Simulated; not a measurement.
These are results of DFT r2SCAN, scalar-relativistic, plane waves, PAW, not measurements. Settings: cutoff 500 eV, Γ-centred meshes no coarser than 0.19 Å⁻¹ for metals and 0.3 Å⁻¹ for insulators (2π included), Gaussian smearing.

Temperature and zero-point effects are left out. Larger cells and other orderings weren't all tried, so the list isn't exhaustive. For metals, differences of a few meV/atom aren't resolved. The magnetic state reached may not be the lowest. Magnetic atoms first started from parallel or listed moments, and other orders weren't tried. The functional can misorder magnetic and non-magnetic phases.

15 distinct structures were compared, and only named types are asked about.

(1) Which is lower for Ni, the beta-tungsten (A15) or the samarium (9R) structure, and by how much?

(2) Which is lower for Ni, the fcc or the samarium (9R) structure, and by how much?

(3) Which is lower for Ni, the simple cubic or the beta-tin structure, and by how much?

Answers

(1) The samarium (9R) structure, by 154 meV/atom. It takes 10.6 Å³/atom against 10.7.

(2) The fcc structure, by 19 meV/atom. It takes 10.5 Å³/atom against 10.6.

(3) The beta-tin structure, by 283 meV/atom. It takes 11.6 Å³/atom against 12.2.

Cost: 24 of the runs behind this (r2SCAN cell relaxation) needed 15 s to 19 min of wall time each (median 2.6 min), on 1 to 8 threads of various AMD EPYC, Arm Neoverse and Intel Xeon processors (where recorded). Some hosts were shared with other jobs. The program was a development build.
